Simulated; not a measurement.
YIn₃: course of a relaxation

The calculation used DFT PBEsol, scalar-relativistic, plane waves, PAW. Settings: 420 eV cutoff, 10×10×10 k-mesh, Gaussian smearing of 0.10 eV, no spin polarisation.

What was changed: relaxed at 3 GPa.

Command:

```bash
dft run input.yaml --threads 1 --pin off --max-ram 2560MiB --backend cpu --events-out ev --progress --plain --runs-dir out
```

Input:

```yaml
crystal:
  lattice:
    - [4.5215852959, 0.0, 0.0]
    - [0.0, 4.5215852959, 0.0]
    - [0.0, 0.0, 4.5215852959]
  atoms:
    - { symbol: "Y", position: [0.0, 0.0, 0.0] }
    - { symbol: In, position: [0.0, 0.5, 0.5] }
    - { symbol: In, position: [0.5, 0.0, 0.5] }
    - { symbol: In, position: [0.5, 0.5, 0.0] }
basis:
  ecutwfc: 420
kpoints:
  mp_grid: { grid: [10, 10, 10] }
hamiltonian:
  xc: pbesol
scf:
  occupations: { method: gaussian, width: 0.1 }
output:
  forces: true
  stress: true
  eigenvalues: true
relax:
  adjacent_minimum: "off"
  f_tol: 0.008
  max_steps: 50
  cell: { stress_tol: 0.08, p_target: 3.0 }
```

F is the free energy. Steps run on the plane waves of an earlier cell, but the last one, and at times one on the way, on a freshly chosen basis, so a repeated geometry can differ a little in energy. The relaxation lowers the enthalpy F + PV at the target pressure, so F itself can rise.

Steps:

```
step F − F(1) (eV) largest force component (eV/Å) V (Å³/atom) P (GPa)
   1         0.0000                           0.000       23.111     1.89
   2         0.0443                           0.000       22.491     3.96
   3         0.0201                           0.000       22.774     2.98
   4         0.0204                           0.000       22.774     2.98
```

Relaxed structure:

```yaml
crystal:
  lattice:
    - [4.49951, 0.00000, 0.00000]
    - [0.00000, 4.49951, 0.00000]
    - [0.00000, 0.00000, 4.49951]
  atoms:
    - { symbol: Y, position: [0.00000, 0.00000, 0.00000] }
    - { symbol: In, position: [0.00000, 0.50000, 0.50000] }
    - { symbol: In, position: [0.50000, 0.00000, 0.50000] }
    - { symbol: In, position: [0.50000, 0.50000, 0.00000] }
```

Symmetry: Pm-3m, No. 221, cubic system. Conventional cell: a = 4.500 Å, b = 4.500 Å, c = 4.500 Å, α = 90.00°, β = 90.00°, γ = 90.00°. Y (site symmetry m-3m) has 12 In at 3.18 Å as nearest neighbours. In (site symmetry 4/mmm) is surrounded by 4 Y at 3.18 Å and 8 In at 3.18 Å.

The run converged. Time: 18 s on 1 thread of Intel(R) Xeon(R) 6975P-C (Granite Rapids) (shared host), peak memory 0.5 GiB.